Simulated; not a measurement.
Mg3Fe: convergence with k mesh

Crystal: Mg3Fe.

```
Fe Mg
1.0
     2.93339    0.00000    0.00000
     0.00000    4.66957    0.00000
     0.00000    0.00000    5.14882
Fe Mg
1 3
Direct
  0.00851 0.99649 0.15661
  0.99643 0.49472 0.85917
  0.48000 0.50682 0.32466
  0.49218 0.99252 0.65947
```

The cell comes from a database or a generator and needn't be the stable form of this composition.

The cell isn't the ideal one: atoms moved at random, drawn with an rms of 0.05 Å.

| Item | Value |
| --- | --- |
| Program | unnamed code |
| Task | convergence study |
| Functional | PBE |
| Potentials or basis | built-in PAW |
| Cutoff | 420 eV (not typed: the program's choice for these potentials) |
| k mesh | 3 × 2 × 2 |
| Occupations | fermi-dirac, width 0.1 eV |
| Spin | collinear spin, ferromagnetic start |
| Starting moments | [3.0, 0.0, 0.0, 0.0] μB |

These are the settings of the first run; the series varies k mesh, with any setting tied to it.

Hardware: 2 threads of Arm Neoverse V1, with other jobs on the host.

| k mesh | energy less the tightest run, at zero smearing (meV/atom) | pressure (GPa) | largest force (eV/Å) | absolute moment (μB) | SCF cycles | CPU time (s) | peak memory (GiB) |
| --- | --- | --- | --- | --- | --- | --- | --- |
| 3 × 2 × 2 | 53.23 | 1.63 | 0.261 | 2.66 | 15 | 5.3 | 0.32 |
| 4 × 2 × 2 | 37.15 | 2.45 | 0.282 | 2.74 | 16 | 7.8 | 0.33 |
| 4 × 3 × 3 | 7.73 | 3.17 | 0.276 | 2.86 | 13 | 12 | 0.36 |
| 5 × 3 × 3 | 4.74 | 3.21 | 0.278 | 2.89 | 13 | 14 | 0.38 |
| 7 × 4 × 4 | 0.20 | 3.20 | 0.280 | 2.91 | 15 | 36 | 0.48 |
| 8 × 5 × 5 | -0.90 | 2.95 | 0.273 | 2.83 | 13 | 55 | 0.6 |
| 10 × 7 × 6 | 0.19 | 3.04 | 0.273 | 2.85 | 13 | 110 | 0.9 |
| 12 × 8 × 7 | 0.26 | 3.10 | 0.274 | 2.87 | 13 | 180 | 1.2 |
| 15 × 9 × 9 | 0.00 | 3.07 | 0.274 | 2.87 | 13 | 350 | 2 |

Against the tightest run, the energy stays within 1 meV/atom from 7 × 4 × 4 on; the pressure stays within 0.1 GPa from 10 × 7 × 6 on; the largest force stays within 0.005 eV/Å from 8 × 5 × 5 on; the absolute moment stays within 0.02 μB from 10 × 7 × 6 on. Meshes of other sizes hit other points, so gaps and Fermi surfaces needn't settle smoothly. The tightest run that finished is the yardstick and may itself not be fully converged.
